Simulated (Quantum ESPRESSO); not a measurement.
A run of Quantum ESPRESSO 7.5:

pw.in

```
&CONTROL
  calculation = 'scf'
  prefix = 'pwscf'
  outdir = './tmp'
  pseudo_dir = './pseudo'
  tprnfor = .true.
  tstress = .true.
  disk_io = 'low'
/
&SYSTEM
  ibrav = 0
  celldm(1) = 8
  nat = 5
  ntyp = 3
  ecutwfc = 45
  ecutrho = 360
  nbnd = 31
  occupations = 'smearing'
  smearing = 'fd'
  degauss = 0.00367493
/
&ELECTRONS
  conv_thr = 1d-09
  electron_maxstep = 120
  mixing_beta = 0.3
/
ATOMIC_SPECIES
Nb    92.9064 nb_pbesol_v1.uspp.F.UPF
K     39.0983 k_pbesol_v1.4.uspp.F.UPF
O     15.9990 o_pbesol_v1.2.uspp.F.UPF
CELL_PARAMETERS alat
  0.9439181992506   0.0000000000000   0.0000000000000
  0.0000000000000   0.9439181992506   0.0000000000000
  0.0000000000000   0.0000000000000   0.9597446555443
ATOMIC_POSITIONS crystal
Nb     0.5000000000    0.5000000000    0.5000000000
K      0.0000000000    0.0000000000    0.0180000000
O      0.0000000000    0.5000000000    0.5400000000
O      0.5000000000    0.0000000000    0.5400000000
O      0.5000000000    0.5000000000    0.0440000000
K_POINTS automatic
4 4 4 0 0 0
HUBBARD {atomic}
U Nb-4d 8.0
```

scf2.in

```
&CONTROL
  calculation = 'scf'
  prefix = 'pwscf'
  outdir = './tmp'
  pseudo_dir = './pseudo'
  tprnfor = .true.
  tstress = .true.
  disk_io = 'low'
/
&SYSTEM
  ibrav = 0
  celldm(1) = 8
  nat = 5
  ntyp = 3
  ecutwfc = 45
  ecutrho = 360
  nbnd = 31
  occupations = 'fixed'
/
&ELECTRONS
  conv_thr = 1d-13
  electron_maxstep = 120
  mixing_beta = 0.3
  startingpot = 'file'
  startingwfc = 'file'
/
ATOMIC_SPECIES
Nb    92.9064 nb_pbesol_v1.uspp.F.UPF
K     39.0983 k_pbesol_v1.4.uspp.F.UPF
O     15.9990 o_pbesol_v1.2.uspp.F.UPF
CELL_PARAMETERS alat
  0.9439181992506   0.0000000000000   0.0000000000000
  0.0000000000000   0.9439181992506   0.0000000000000
  0.0000000000000   0.0000000000000   0.9597446555443
ATOMIC_POSITIONS crystal
Nb     0.5000000000    0.5000000000    0.5000000000
K      0.0000000000    0.0000000000    0.0180000000
O      0.0000000000    0.5000000000    0.5400000000
O      0.5000000000    0.0000000000    0.5400000000
O      0.5000000000    0.5000000000    0.0440000000
K_POINTS automatic
4 4 4 0 0 0
HUBBARD {atomic}
U Nb-4d 8.0
```

hp.in

```
&INPUTHP
  prefix = 'pwscf'
  outdir = './tmp'
  nq1 = 2
  nq2 = 2
  nq3 = 2
  conv_thr_chi = 1d-06
  niter_max = 80
  iverbosity = 1
  alpha_mix(1) = 0.3
/
```

Potentials or basis: GBRV 1.5 PBEsol.

Command:

```console
$ OMP_NUM_THREADS=1 mpirun -n 4 pw.x -nk 2 -in pw.in > pw.out
$ OMP_NUM_THREADS=1 mpirun -n 4 pw.x -nk 2 -in scf2.in > scf2.out
$ OMP_NUM_THREADS=1 mpirun -n 4 hp.x -nk 2 -in hp.in > hp.out
```

Hardware: 4 MPI ranks on Intel(R) Xeon(R) Platinum 8488C (Sapphire Rapids), with other jobs on the host.

Task: How long does it take, and how much memory?

Result: It took 3.4 min on 4 MPI ranks on Intel(R) Xeon(R) Platinum 8488C (Sapphire Rapids), with other jobs on the host, peak memory 0.48 GiB a rank. Counts: scf iterations 21, k pools 2, bands 31, k points 18, g dense 50471.
